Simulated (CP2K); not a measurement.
Here is a CP2K 2026.2 calculation.

File si2ni_scf.inp:

```
&GLOBAL
  PROJECT si2ni_scf
  RUN_TYPE ENERGY_FORCE
  PRINT_LEVEL LOW
&END GLOBAL
&FORCE_EVAL
  METHOD QS
  STRESS_TENSOR ANALYTICAL
  &DFT
    BASIS_SET_FILE_NAME BASIS_MOLOPT_UCL
    BASIS_SET_FILE_NAME BASIS_MOLOPT_UZH
    POTENTIAL_FILE_NAME GTH_POTENTIALS
    UKS T
    MULTIPLICITY 3
    &MGRID
      CUTOFF 600
      REL_CUTOFF 60
      NGRIDS 5
    &END MGRID
    &QS
      METHOD GPW
      EPS_DEFAULT 1.0E-10
    &END QS
    &KPOINTS
      SCHEME MONKHORST-PACK 9 9 9
      GAMMA_CENTERED T
      SYMMETRY T
      SYMMETRY_BACKEND SPGLIB
    &END KPOINTS
    &SCF
      SCF_GUESS ATOMIC
      EPS_SCF 1.0E-6
      MAX_SCF 150
      ADDED_MOS 15 17
      CHOLESKY OFF
      EPS_EIGVAL 1.0E-7
      &DIAGONALIZATION ON
        ALGORITHM STANDARD
      &END DIAGONALIZATION
      &MIXING ON
        METHOD PULAY_MIXING
        ALPHA 0.4
        BETA 1.5
        NBUFFER 6
      &END MIXING
      &SMEAR ON
        METHOD GAUSSIAN
        SIGMA [eV] 0.02
      &END SMEAR
    &END SCF
    &XC
      &XC_FUNCTIONAL
        &GGA_X_RPBE
        &END GGA_X_RPBE
        &GGA_C_PBE
        &END GGA_C_PBE
      &END XC_FUNCTIONAL
    &END XC
    &PRINT
      &KPOINTS ON
      &END KPOINTS
      &MULLIKEN ON
      &END MULLIKEN
      &MO ON
        ENERGIES T
        OCCUPATION_NUMBERS T
        &EACH
          QS_SCF 0
        &END EACH
        ADD_LAST NUMERIC
      &END MO
    &END PRINT
  &END DFT
  &SUBSYS
    &CELL
      A 3.8226192591 0.0000000000 0.0000000000
      B 1.9113096295 3.3104853874 0.0000000000
      C 1.9113096295 1.1034951291 3.1211555552
      PERIODIC XYZ
    &END CELL
    &COORD
      SCALED
      Ni  0.0000000000 0.0000000000 0.0000000000
      Si  0.7500000000 0.7500000000 0.7500000000
      Si  0.2500000000 0.2500000000 0.2500000000
    &END COORD
    &KIND Ni
      BASIS_SET TZVP-MOLOPT-SR-GTH-q18
      POTENTIAL GTH-PBE-q18
      MAGNETIZATION 1.0
    &END KIND
    &KIND Si
      BASIS_SET TZVP-MOLOPT-PBE-GTH-q4
      POTENTIAL GTH-PBE-q4
      POTENTIAL_FILE_NAME POTENTIAL_UZH
    &END KIND
    &PRINT
      &ATOMIC_COORDINATES ON
      &END ATOMIC_COORDINATES
      &CELL ON
      &END CELL
      &SYMMETRY ON
      &END SYMMETRY
    &END PRINT
  &END SUBSYS
  &PRINT
    &FORCES ON
    &END FORCES
    &STRESS_TENSOR ON
    &END STRESS_TENSOR
  &END PRINT
&END FORCE_EVAL
```

Potentials or basis: GTH_POTENTIALS Ni GTH-PBE-q18; POTENTIAL_UZH Si GTH-PBE-q4; TZVP-MOLOPT-SR-GTH, TZVP-MOLOPT-PBE-GTH basis.

Run with:

```console
$ OMP_NUM_THREADS=1 cp2k.psmp -i si2ni_scf.inp -o si2ni_scf.out
```

Question: What does it give for the Mulliken charges?

Answer: Ni -1.21; Si +0.61 e.

Question: Estimate the pressure.

Answer: 5.6 GPa.

Caveat: the potentials were made for another functional, which shifts forces and pressure; the basis of atomic orbitals isn't converged, which shifts pressures, moduli and gaps.

Cost: the RPBE single point behind this (3 atoms in its input) took 2.7 min (wall time) on one thread of Arm Neoverse V2. The host was shared with other jobs, which can slow a run.
